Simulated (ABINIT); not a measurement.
# LiO (P1) in ABINIT: convergence with pawecutdg

Aim: find how far pawecutdg must go before the results for LiO settle, at PBEsol. This setting moves, with any that are tied to it; all else stays.

Program: ABINIT 10.8.3 (patched build). These are calculated values, not measurements. Logs are shortened: lines on timing, memory, paths and dates and some standing lists are left out, and cuts for length are marked. The log counts tension as positive stress, the text compression.

### 1 The cell of the first run

The typed cell holds 2 atoms: a = 2.672 Å, b = 2.672 Å, c = 2.132 Å, α = 90.00°, β = 90.00°, γ = 90.00°.

The cell comes from a database or a generator and needn't be the stable form of this composition.

The cell isn't the ideal one: atoms moved at random, drawn with an rms of 0.05 Å.

### 2 With pawecutdg 23.7

The input, run.abi:

```
pp_dirpath "./"
pseudos "O.LDA_PW-JTH.xml, Li.LDA_PW-JTH.xml"

acell 3*1.0
rprim
     5.0486036529     0.0000000000     0.0000000000
     0.0000000000     5.0486036529     0.0000000000
     0.0000000000     0.0000000000     4.0286731100
ntypat 2
znucl 8 3
natom 2
typat 1 2
xcart
     1.3426850571     1.3010828084     1.0536464365
     0.0386314228     0.0437769359    -0.0383248427 Angstrom
chkprim 0
chksymtnons 0
tolsym 1.0e-6

ecut 625.861884 eV
pawecutdg 23.7
pawxcdev 0

kptopt 1
ngkpt 10 10 12
nshiftk 1
shiftk 0.0 0.0 0.0

ixc -116133

nband 9
occopt 6
tsmear 0.00183747

nstep 100
tolvrs 1.0e-9

iomode 3
prtwf 0
prtden 0
prteig 0
prtebands 0
enunit 2
```

Potentials or basis: JTH PAW LDA v2.0.

Started as:

```
> abinit run.abi > log 2>&1
```

run.abo:

```text
.Version 10.8.3 of ABINIT
 Symmetries : space group P1 (#  1); Bravais aP (primitive triclinic)
================================================================================
 Values of the parameters that define the memory need of the present run
     intxc =       0    ionmov =       0      iscf =      17    lmnmax =       9
     lnmax =       5     mgfft =      24  mpssoang =       2    mqgrid =    3001
     natom =       2  nloc_mem =       2    nspden =       1   nspinor =       1
    nsppol =       1      nsym =       1    n1xccc =       1    ntypat =       2
    occopt =       6   xclevel =       2
       mpw =         560          nfft =       10368          nkpt =         604
 PAW method is used; the additional fine FFT grid is defined by:
   mgfftf=        24    nfftf =     10368
================================================================================
================================================================================

--------------------------------------------------------------------------------
------------- Echo of variables that govern the present computation ------------
--------------------------------------------------------------------------------
 -outvars: echo values of preprocessed input variables --------
            acell      1.0000000000E+00  1.0000000000E+00  1.0000000000E+00 Bohr
              amu      1.59994000E+01  6.94100000E+00
          chkprim           0
      chksymtnons           0
             ecut      2.30000000E+01 Hartree
           enunit           2
                       outvar_i_n : Printing only first  50 k-points.
              ixc     -116133
                       outvar_i_n : Printing only first  50 k-points.
         kptrlatt       10    0    0      0   10    0      0    0   12
          kptrlen      4.83440773E+01
            natom           2
            nband           9
            ngfft          24      24      18
          ngfftdg          24      24      18
             nkpt         604
            nstep         100
             nsym           1
           ntypat           2
                       prtocc : prtvol=0, do not print more k-points.
           occopt           6
        pawecutdg      2.37000000E+01 Hartree
         pawxcdev           0
           prtden           0
        prtebands           0
           prteig           0
            prtwf           0
            rprim      5.0486036529E+00  0.0000000000E+00  0.0000000000E+00
                       0.0000000000E+00  5.0486036529E+00  0.0000000000E+00
                       0.0000000000E+00  0.0000000000E+00  4.0286731100E+00
          spgroup           1
           tolsym      1.00000000E-06
           tolvrs      1.00000000E-09
           tsmear      1.83747000E-03 Hartree
            typat      1  2
           useylm           1
                       outvars : Printing only first  50 k-points.
           xangst      1.3426850571E+00  1.3010828084E+00  1.0536464365E+00
                       3.8631422800E-02  4.3776935900E-02 -3.8324842700E-02
[... 125 lines left out ...]
       0.014460000025      0.016386000005     -0.017977000006
 rms dE/dt=  7.1575E-03; max dE/dt=  1.1476E-02; dE/dt below (all hartree)
    1      -0.005866042946     -0.010485172485      0.001670396555
    2       0.004978517034      0.011476133823     -0.001937779386

 cartesian coordinates (angstrom) at end:
    1      1.34268505710000     1.30108280840000     1.05364643650000
    2      0.03863142280000     0.04377693590000    -0.03832484270000

 cartesian forces (hartree/bohr) at end:
    1      0.00107401577995     0.00217498815689    -0.00044781195224
    2     -0.00107401577995    -0.00217498815689     0.00044781195224
 frms,max,avg= 1.4241511E-03 2.1749882E-03   8.790E-05 -9.814E-05  3.318E-05 h/b

 cartesian forces (eV/Angstrom) at end:
    1      0.05522811194463     0.11184238783953    -0.02302741644022
    2     -0.05522811194463    -0.11184238783953     0.02302741644022
 frms,max,avg= 7.3232793E-02 1.1184239E-01   4.520E-03 -5.047E-03  1.706E-03 e/A
 length scales=  1.000000000000  1.000000000000  1.000000000000 bohr
              =  0.529177210544  0.529177210544  0.529177210544 angstroms
 Fermi (or HOMO) energy (hartree) =   0.05912   Average Vxc (hartree)=  -0.39184
 Eigenvalues (hartree) for nkpt= 604  k points:
 kpt#   1, nband=  9, wtk=  0.00083, kpt=  0.0000  0.0000  0.0000 (reduced coord)
  -1.52603   -0.61361    0.00999    0.01059    0.12597    0.36567    0.59163    0.75373
   0.75808
      occupation numbers for kpt#   1
   2.00000    2.00000    2.00000    2.00000    0.00000    0.00000    0.00000    0.00000
   0.00000
 prteigrs : prtvol=0 or 1, do not print more k-points.

 Fermi (or HOMO) energy (eV) =   1.60875   Average Vxc (eV)= -10.66239
 Eigenvalues (   eV  ) for nkpt= 604  k points:
 kpt#   1, nband=  9, wtk=  0.00083, kpt=  0.0000  0.0000  0.0000 (reduced coord)
 -41.52535  -16.69714    0.27182    0.28823    3.42793    9.95044   16.09919   20.51010
  20.62853
 prteigrs : prtvol=0 or 1, do not print more k-points.

--- !EnergyTerms
iteration_state     : {dtset: 1, }
comment             : Components of total free energy in Hartree
kinetic             :  9.00735065932771E+00
hartree             :  4.42655710156775E+00
xc                  : -3.52849343249034E+00
Ewald energy        : -1.66237853478318E+01
psp_core            :  9.26926108115641E-01
local_psp           : -1.48912678494013E+01
PAW spherical_terms : -2.87638113869060E+00
internal            : -2.35590938994030E+01
'-kT*entropy'       :  9.58741035676750E-06
total_energy        : -2.35590843119926E+01
total_energy_eV     : -6.41075342815263E+02
...

--- !EnergyTermsDC
iteration_state     : {dtset: 1, }
comment             : '"Double-counting" decomposition of free energy'
band_energy         : -4.29605125166053E+00
Ewald energy        : -1.66237853478318E+01
psp_core            :  9.26926108115641E-01
xc_dc               : -3.35167156931063E+00
PAW spherical_terms : -2.14514055503520E-01
internal            : -2.35590961161909E+01
'-kT*entropy'       :  9.58741035676750E-06
total_energy_dc     : -2.35590865287805E+01
total_energy_dc_eV  : -6.41075403137134E+02
...

--- !EnergyTermsWithPAWCore
iteration_state     : {dtset: 1, }
comment             : 'Components of total free energy, including PAW core contributions'
Total energy        : -8.24752872696533E+01
Total energy DC     : -8.24752894864412E+01
Total energy (eV)   : -2.24426689764278E+03
Total energy DC (eV): -2.24426695796465E+03
...

 Cartesian components of stress tensor (hartree/bohr^3)
  sigma(1 1)=  1.16869665E-04  sigma(3 2)=  4.21708740E-06
  sigma(2 2)=  1.14165972E-04  sigma(3 1)=  2.21709150E-06
  sigma(3 3)=  3.46324589E-04  sigma(2 1)= -1.00116179E-05

-Cartesian components of stress tensor (GPa)         [Pressure= -5.6622E+00 GPa]
- sigma(1 1)=  3.43842425E+00  sigma(3 2)=  1.24070995E-01
- sigma(2 2)=  3.35887887E+00  sigma(3 1)=  6.52290838E-02
- sigma(3 3)=  1.01892212E+01  sigma(2 1)= -2.94551967E-01

== END DATASET(S) ==============================================================
================================================================================

 -outvars: echo values of variables after computation  --------
            acell      1.0000000000E+00  1.0000000000E+00  1.0000000000E+00 Bohr
           etotal     -2.3559086529E+01
            fcart      1.0740157799E-03  2.1749881569E-03 -4.4781195224E-04
                      -1.0740157799E-03 -2.1749881569E-03  4.4781195224E-04
            rprim      5.0486036529E+00  0.0000000000E+00  0.0000000000E+00
                       0.0000000000E+00  5.0486036529E+00  0.0000000000E+00
                       0.0000000000E+00  0.0000000000E+00  4.0286731100E+00
           strten      1.1686966484E-04  1.1416597242E-04  3.4632458925E-04
                       4.2170874024E-06  2.2170914963E-06 -1.0011617850E-05
           xangst      1.3426850571E+00  1.3010828084E+00  1.0536464365E+00
                       3.8631422800E-02  4.3776935900E-02 -3.8324842700E-02
             xred      5.0257600036E-01  4.8700400032E-01  4.9423300033E-01
                       1.4460000025E-02  1.6386000005E-02 -1.7977000006E-02
 Calculation completed.
```

It took 60 s on 1 thread of Arm Neoverse V1, shared host; peak memory 0.16 GiB.

What came out:

| Property | Result |
| --- | --- |
| Free energy | -641.0754 eV |
| Pressure | -5.7 GPa |
| Largest force | 0.127 eV/Å |
| Band gap on the k mesh | none (metal or under the smearing width) |
| Valence electrons inside the program's atomic spheres | O 4.39; Li 2.10 |

### 3 With pawecutdg 27.6

run.abi: that of step 2 with these lines changed.

```diff
@@ -20,3 +20,3 @@
 ecut 625.861884 eV
-pawecutdg 23.7
+pawecutdg 27.6
 pawxcdev 0
```

Potentials or basis: JTH PAW LDA v2.0.

Started as:

```
> abinit run.abi > log 2>&1
```

Wall time 61 s (1 thread of Arm Neoverse V1, shared host); peak memory 0.16 GiB.

The run converged. Its results:

```yaml
Free_energy: -641.0752 eV
Pressure: -5.7 GPa
Largest_force: 0.130 eV/Å
Band_gap_on_the_k_mesh: none (metal or under the smearing width)
Valence_electrons_inside_the_program's_atomic_spheres: O 4.39; Li 2.10
```

### 4 With pawecutdg 34.5

run.abi: that of step 3 with these lines changed.

```diff
@@ -20,3 +20,3 @@
 ecut 625.861884 eV
-pawecutdg 27.6
+pawecutdg 34.5
 pawxcdev 0
```

Started as:

```
> abinit run.abi > log 2>&1
```

It took 61 s on 1 thread of Arm Neoverse V1, shared host; peak memory 0.16 GiB.

It converged, with:

| Quantity | Value |
| --- | --- |
| Free energy | -641.0754 eV |
| Pressure | -5.7 GPa |
| Largest force | 0.132 eV/Å |
| Band gap on the k mesh | none (metal or under the smearing width) |
| Valence electrons inside the program's atomic spheres | O 4.39; Li 2.10 |

### 5 With pawecutdg 41.4

run.abi: that of step 4 with these lines changed.

```diff
@@ -20,3 +20,3 @@
 ecut 625.861884 eV
-pawecutdg 34.5
+pawecutdg 41.4
 pawxcdev 0
```

Started as:

```
> abinit run.abi > log 2>&1
```

Wall time 61 s (1 thread of Arm Neoverse V1, shared host); peak memory 0.16 GiB.

The run converged. Its results:

| Item | Value |
| --- | --- |
| Free energy | -641.0754 eV |
| Pressure | -5.7 GPa |
| Largest force | 0.132 eV/Å |
| Band gap on the k mesh | none (metal or under the smearing width) |
| Valence electrons inside the program's atomic spheres | O 4.39; Li 2.10 |

### 6 With pawecutdg 50.6

run.abi: that of step 5 with these lines changed.

```diff
@@ -20,3 +20,3 @@
 ecut 625.861884 eV
-pawecutdg 41.4
+pawecutdg 50.6
 pawxcdev 0
```

Potentials or basis: JTH PAW LDA v2.0.

Started as:

```
> abinit run.abi > log 2>&1
```

Run time: 66 s. Hardware: 1 thread of Arm Neoverse V1, shared host; peak memory 0.16 GiB.

The run converged. Its results:

```
Free energy                                           : -641.0753 eV
Pressure                                              : -5.7 GPa
Largest force                                         : 0.131 eV/Å
Band gap on the k mesh                                : none (metal or under the smearing width)
Valence electrons inside the program's atomic spheres : O 4.39; Li 2.10
```

### 7 With pawecutdg 62.1

run.abi: that of step 6 with these lines changed.

```diff
@@ -20,3 +20,3 @@
 ecut 625.861884 eV
-pawecutdg 50.6
+pawecutdg 62.1
 pawxcdev 0
```

Started as:

```
> abinit run.abi > log 2>&1
```

It took 67 s on 1 thread of Arm Neoverse V1, shared host; peak memory 0.16 GiB.

Results (log left out):

| Quantity | Value |
| --- | --- |
| Free energy | -641.0753 eV |
| Pressure | -5.7 GPa |
| Largest force | 0.130 eV/Å |
| Band gap on the k mesh | none (metal or under the smearing width) |
| Valence electrons inside the program's atomic spheres | O 4.39; Li 2.10 |

### 8 With pawecutdg 75.9

run.abi: that of step 7 with these lines changed.

```diff
@@ -20,3 +20,3 @@
 ecut 625.861884 eV
-pawecutdg 62.1
+pawecutdg 75.9
 pawxcdev 0
```

Started as:

```
> abinit run.abi > log 2>&1
```

Run time: 67 s. Hardware: 1 thread of Arm Neoverse V1, shared host; peak memory 0.17 GiB.

Results (log left out):

- Free energy: -641.0754 eV
- Pressure: -5.7 GPa
- Largest force: 0.130 eV/Å
- Band gap on the k mesh: none (metal or under the smearing width)
- Valence electrons inside the program's atomic spheres: O 4.39; Li 2.10

### 9 Result

| pawecutdg | energy less the tightest run (meV/atom) | largest force (eV/Å) | SCF cycles | CPU time (s) | peak memory (GiB) |
| --- | --- | --- | --- | --- | --- |
| 23.7 | -0.01 | 0.127 | 9 | 60 | 0.16 |
| 27.6 | 0.07 | 0.130 | 9 | 61 | 0.16 |
| 34.5 | -0.02 | 0.132 | 9 | 61 | 0.16 |
| 41.4 | -0.01 | 0.132 | 9 | 61 | 0.16 |
| 50.6 | 0.03 | 0.131 | 10 | 66 | 0.16 |
| 62.1 | 0.02 | 0.130 | 10 | 67 | 0.16 |
| 75.9 | 0.00 | 0.130 | 10 | 67 | 0.17 |

Against the tightest run, the energy stays within 1 meV/atom from 23.7 on; the largest force stays within 0.005 eV/Å from 23.7 on. The tightest run that finished is the yardstick and may itself not be fully converged.

Caveats: the PAW data sets were made with another functional, which shifts forces and pressure a little; an odd number of electrons without spin polarisation forces a metal; a magnetic or distorted state may lie lower.
